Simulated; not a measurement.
Space group I4/mmm (No. 139). a = 3.589 Å, b = 3.589 Å, c = 7.391 Å, α = 90.00°, β = 90.00°, γ = 90.00°
```tsv
atom	site	symmetry	x	y	z
Ta	2a	4/mmm	0.0000	0.0000	0.0000
Ni	4d	-4m2	0.0000	0.5000	0.2500
Ni	2b	4/mmm	0.5000	0.5000	0.0000
```

Equation of state of this TaNi₃ structure (not necessarily the ground state), with shape and atoms relaxed at each volume where symmetry leaves them free. It has no gap at any of these volumes. These are results of an electronic-structure code, DFT PBEsol, scalar-relativistic, plane waves, PAW, not measurements.

Plane waves to 420 eV, a k mesh through Γ of 16×16×16 on the computed 4-atom cell and Gaussian smearing (0.10 eV); no spin polarisation.

```
V (Å³/atom) E − E(largest V) (meV/atom) P (GPa)
     10.473                        89.62    41.92
     10.830                        11.37    28.69
     11.187                       -39.75    17.51
     11.544                       -67.90     8.04
     11.901                       -76.59     0.01
     12.259                       -68.80    -6.79
     12.616                       -47.05   -12.54
     13.092                         0.00   -18.86
```

**Question.** Fit a third-order Birch–Murnaghan equation to E(V).

**Answer.** V0 = 11.90 Å³/atom, B0 = 246 GPa, B0' = 4.5.

Spin-orbit coupling is left out, which matters for the bands of heavy elements.

Wall time of the runs with 4 atoms in the input, where recorded: PBEsol fixed-volume relaxation (4 runs), 87 s to 2.6 min each; PBEsol cell relaxation, 3.5 min. They ran on one thread of Arm Neoverse V1. Each time covers all that its run computed. The hosts were shared with other jobs. The program was a development build.
